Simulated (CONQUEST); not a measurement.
The system is MnIr.

```
Ir Mn
1.0
     2.72590    0.00000    0.00000
     0.00000    2.72590    0.00000
     0.00000    0.00000    3.64300
Ir Mn
1 1
Direct
  0.00000 0.00000 0.00000
  0.50000 0.50000 0.50000
```

* Program: CONQUEST 1.3
* Task: single point
* Functional: PBE
* Potentials or basis: PseudoDojo NC PBE, DZP, grid cutoff 150 Ha
* k mesh: 10 × 10 × 7
* Occupations: fermi-dirac, width 0.05 eV
* Spin: collinear spin, ferromagnetic start
* Starting moments: [0.6, 4.0] μB

On this cell: pressure 5.4 GPa; largest force under 0.003 eV/Å; net moment 2.77 μB per cell; site moments Ir -0.29; Mn +3.06 μB; band gap on the k mesh none (metal or under the smearing width).

The same run follows on a disturbed copy (atoms moved at random, drawn with an rms of 0.05 Å):

```
CELL_PARAMETERS angstrom
2.72590 0.00000 0.00000
0.00000 2.72590 0.00000
0.00000 0.00000 3.64300
ATOMIC_POSITIONS crystal
Ir 0.01354 0.98584 0.00138
Mn 0.51040 0.50035 0.49761
```

**Question.** What changes?

**Answer.** The energy (extrapolated to zero smearing) moves by +2.6 meV/atom; pressure 5.6 GPa; largest force 0.271 eV/Å; net moment 2.77 μB per cell; site moments Ir -0.29; Mn +3.05 μB; band gap on the k mesh none (metal or under the smearing width).

Forces on the atoms (eV/Å):
```
Ir  -0.048  0.225 -0.137
Mn   0.050 -0.224  0.143
```

Stress tensor (GPa, compression positive):
```
 8.04  0.02  0.02
 0.02  7.94 -0.10
 0.02 -0.10  0.70
```

Caveats: moments can come out somewhat high in this basis; the basis of atomic orbitals isn't converged, which shifts pressures, moduli and gaps.

Two timed runs behind this (PBE single point) took 3.3 min of wall time each, on one thread of AMD EPYC 9R45 (Zen 5). Launch command: `OMP_NUM_THREADS=1 Conquest`. The hosts were shared with other jobs, which can slow a run.
